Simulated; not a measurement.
A plane-wave DFT run (scalar-relativistic PAW potentials unless the input names others): input and command.

```yaml
crystal:
  lattice:
    - [4.4393263638, 0.0, 0.0]
    - [0.0, 4.4393263638, 0.0]
    - [0.0, 0.0, 4.4393263638]
  atoms:
    - { symbol: Ta, position: [0.0, 0.5, 0.5] }
    - { symbol: Ta, position: [0.5, 0.0, 0.5] }
    - { symbol: Ta, position: [0.5, 0.5, 0.0] }
    - { symbol: Ta, position: [0.0, 0.0, 0.0] }
    - { symbol: C, position: [0.5, 0.0, 0.0] }
    - { symbol: C, position: [0.0, 0.5, 0.0] }
    - { symbol: C, position: [0.0, 0.0, 0.5] }
basis:
  ecutwfc: 420
kpoints:
  mp_grid: { grid: [0, 8, 8] }
hamiltonian:
  xc: pbe
scf:
  occupations: { method: gaussian, width: 0.1 }
  max_iter: 75
output:
  forces: true
  eigenvalues: true
  stress: true
```

```bash
dft run input.yaml --threads 2 --pin off --max-ram 5120MiB --backend cpu --events-out ev --progress --plain --runs-dir out
```

Q: Will this input run?

A: The program refuses it, because of a mesh with a zero (kpoints.mp_grid.grid: [8, 8, 8] → [0, 8, 8]). With the sound run's settings it is accepted.

Abridged log:
```
Error: invalid value for `kpoints.mp_grid.grid`: each dimension must be in 1..=255
```